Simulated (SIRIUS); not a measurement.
## TiS: equation of state with PBEsol

TiS:

```xyz
2
Lattice="3.2672 0.0000 0.0000 -1.6336 2.8295 0.0000 0.0000 0.0000 3.2171" Properties=species:S:1:pos:R:3 pbc="T T T"
Ti    1.6336    0.9432    0.0000
S     0.0000    0.0000    1.6085
```

The cell comes from a database or a generator and needn't be the stable form of this composition.

```
Program                                     : SIRIUS 7.12.0
Task                                        : equation of state
Functional                                  : PBEsol
Potentials or basis                         : PseudoDojo 0.4.1 PBEsol standard (scalar relativistic)
Cutoff                                      : 1152 eV
Density cutoff                              : 4606 eV
k mesh                                      : 9 × 9 × 8
Occupations                                 : fermi-dirac, width 0.05 eV
Spin                                        : no spin polarisation
Libxc names                                 : ["XC_GGA_X_PBE_SOL", "XC_GGA_C_PBE_SOL"]
Radial cutoff for the potentials' integrals : 6.5 bohr
```

```json
{
 "Equilibrium volume": "14.32 Å³/atom",
 "Bulk modulus at fixed shape and positions": "159 GPa",
 "Pressure derivative of the bulk modulus": "4.4"
}
```

Energy against volume, from the lowest point:
| volume (Å³/atom) | energy (meV/atom) |
| --- | --- |
| 13.978 | 4.14 |
| 14.275 | 0.00 |
| 14.572 | 2.11 |
| 14.870 | 9.79 |
| 15.167 | 22.47 |
| 15.465 | 39.61 |
| 15.762 | 60.73 |

All runs of the series together: 6.8 min on 1 thread of Intel(R) Xeon(R) Platinum 8259CL CPU @ 2.50GHz (Skylake/Cascade Lake), on a shared host.

Caveat: the cell was scaled at fixed shape and fractional positions, which overstates the stiffness of a crystal with free parameters, most of all of layers and chains.
